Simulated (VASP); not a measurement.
Crystal: HfPt.

```xyz
2
Lattice="3.2300 0.0000 0.0000 0.0000 3.2300 0.0000 0.0000 0.0000 3.2300" Properties=species:S:1:pos:R:3 pbc="T T T"
Pt    1.6150    1.6150    1.6150
Hf    0.0000    0.0000    0.0000
```

| Item | Value |
| --- | --- |
| Program | VASP 6.6.1 |
| Task | single point |
| Functional | r2SCAN |
| Potentials or basis | VASP PAW PBE potentials, release 64 (Pt, Hf_pv) |
| Cutoff | 900 eV |
| k mesh | 12 × 12 × 12 |
| Occupations | gaussian, width 0.05 eV |
| Spin | no spin polarisation |

On this cell: pressure 16.3 GPa; largest force zero by symmetry; band gap on the k mesh none (metal or under the smearing width).

The same run follows on a disturbed copy (grid = ENCUT=900 k=12x12x12 ISMEAR=0 SIGMA=0.05 PREC=Accurate EDIFF=1e-08 LREAL=False ADDGRID=False LASPH=True; atoms moved at random, drawn with an rms of 0.1 Å):

```
Pt Hf
1.0
     3.23000    0.00000    0.00000
     0.00000    3.23000    0.00000
     0.00000    0.00000    3.23000
Pt Hf
1 1
Direct
  0.53791 0.50057 0.49129
  0.98741 0.99369 0.01203
```

Q: What does the disturbed cell give?

A: The energy (extrapolated to zero smearing) moves by +48.3 meV/atom; pressure 18.8 GPa; largest force 1.086 eV/Å; band gap on the k mesh none (metal or under the smearing width).

Forces on the atoms (eV/Å):
```
Pt  -0.992 -0.140  0.420
Hf   0.992  0.140 -0.420
```

Stress tensor (GPa, compression positive):
```
18.46  0.28 -0.84
 0.28 19.03 -0.13
-0.84 -0.13 18.96
```

Caveats: so large a pressure means that the cell lies far from this level's equilibrium, or that cutoff or potentials fall short (some runs); the potentials were made for another functional, which shifts forces and pressure (some runs); the PAW data sets were made with another functional, which shifts forces and pressure a little (some runs).

Run times: of two timed runs behind this (r2SCAN single point; inputs of 2 atoms), the shorter needed 96 s of wall time and the longer 13 min, on one MPI rank of Intel Xeon 6975P-C (Granite Rapids). Launch command: `mpirun -np 1 vasp_std > vasp.out`. The hosts were shared with other jobs, which can slow a run.
